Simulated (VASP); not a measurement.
ZrB: single point with PBE

ZrB:

```xyz
2
Lattice="0.0000 2.3250 2.3250 2.3250 0.0000 2.3250 2.3250 2.3250 0.0000" Properties=species:S:1:pos:R:3 pbc="T T T"
Zr    0.0000    0.0000    0.0000
B     2.5415    2.5415    2.5415
```

The cell isn't the ideal one: all B atoms moved +0.375 Å, as atom 2 along Cartesian [1 1 1].

```
Program                : VASP 6.6.1
Task                   : single point
Functional             : PBE
Potentials or basis    : VASP PAW PBE potentials, release 64 (Zr_sv, B)
Cutoff                 : 520 eV
k mesh                 : 18 × 18 × 18
Occupations            : gaussian, width 0.15 eV
Spin                   : no spin polarisation
Dipole correction      : no
Further INCAR settings : ALGO = Fast; EDIFF = 1e-06; NBANDS = 14
```

```json
{
 "Pressure": "42.9 GPa",
 "Largest force": "3.918 eV/Å",
 "Band gap on the k mesh": "none (metal or under the smearing width)"
}
```

Forces on the atoms (eV/Å):
```
Zr   2.262  2.262  2.262
B   -2.262 -2.262 -2.262
```

Stress tensor (GPa, compression positive):
```
42.91 -6.98 -6.98
-6.98 42.91 -6.98
-6.98 -6.98 42.91
```

Levels at points of the mesh, in eV from the Fermi level:
| k point | band 4 | band 5 | band 6 | band 7 | band 8 | band 9 | band 10 | band 11 | band 12 | band 13 |
| --- | --- | --- | --- | --- | --- | --- | --- | --- | --- | --- |
| (0.00, 0.00, 0.00) | -24.69 | -8.36 | 0.42 | 0.72 | 0.72 | 2.53 | 2.53 | 5.86 | 6.20 | 6.20 |
| (0.50, 0.00, 0.00) | -24.80 | -4.45 | -3.62 | -1.39 | -0.98 | 5.24 | 5.29 | 6.76 | 7.41 | 11.18 |
| (0.50, 0.50, 0.50) | -24.84 | -4.96 | -3.20 | -1.85 | -1.85 | 5.62 | 5.62 | 7.27 | 8.76 | 13.28 |
| (0.50, 0.50, 0.00) | -25.04 | -6.44 | -2.01 | -0.33 | 1.94 | 3.60 | 5.92 | 6.64 | 6.68 | 9.68 |

Wall time 2.7 min on 1 thread of Intel(R) Xeon(R) Platinum 8375C CPU @ 2.90GHz (Ice Lake), with other jobs on the host, peak memory 0.32 GiB.

Caveat: the pressure on the cell as given is tens of GPa; forces of over 1 eV/Å show positions far from the minimum, so gaps and moduli don't describe the material at rest.
